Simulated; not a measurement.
Crystal: Cs3Sb.

```
Cs Sb
1.0
     0.00000    4.62278    4.62278
     4.62278    0.00000    4.62278
     4.62278    4.62278    0.00000
Cs Sb
3 1
Direct
  0.50000 0.50000 0.50000
  0.25000 0.25000 0.25000
  0.75000 0.75000 0.75000
  0.00000 0.00000 0.00000
```

The cell comes from a database or a generator and needn't be the stable form of this composition.

| Quantity | Value |
| --- | --- |
| Program | unnamed code |
| Task | single point |
| Functional | PBE |
| Potentials or basis | built-in PAW |
| Cutoff | 420 eV (not typed: the program's choice for these potentials) |
| k mesh | 5 × 5 × 5 |
| Occupations | fermi-dirac, width 0.05 eV |
| Spin | no spin polarisation |

On this cell: pressure 0.3 GPa; largest force zero by symmetry; band gap on the k mesh 0.76 eV, indirect (least direct gap 1.10 eV).

The same run follows on a disturbed copy (atoms moved at random, drawn with an rms of 0.05 Å):

```
CELL_PARAMETERS angstrom
0.00000 4.62278 4.62278
4.62278 0.00000 4.62278
4.62278 4.62278 0.00000
ATOMIC_POSITIONS crystal
Cs 0.49678 0.50596 0.50172
Cs 0.24628 0.25472 0.24350
Cs 0.75016 0.76407 0.73868
Sb 0.00240 0.00502 0.99314
```

Problem. What changes?

Solution. The energy moves by +0.9 meV/atom; pressure 0.3 GPa; largest force 0.071 eV/Å; band gap on the k mesh 0.76 eV, indirect (least direct gap 1.10 eV).

Forces in eV/Å, atoms in the order of the input:
```
Cs  -0.021 -0.037  0.018
Cs   0.027  0.035  0.035
Cs  -0.008  0.040 -0.058
Sb   0.001 -0.037  0.005
```

Caveats: odd divisions of the mesh miss points on the zone boundary, where band edges often lie, so the gap on the mesh can be too wide; spin-orbit coupling is left out, which moves the levels of the heavy elements.

A k mesh can miss the band edges.

Run times: of two timed runs behind this (PBE single point; inputs of 4 atoms), the shorter took 2.2 s of wall time and the longer 15 s, on 2 threads of Arm Neoverse V1. Launch command: `dft run input.yaml --threads 2 --pin off --max-ram 5120MiB --backend cpu --events-out ev --progress --plain --runs-dir out`. The hosts were shared, so the times are rough. The program was a development build.
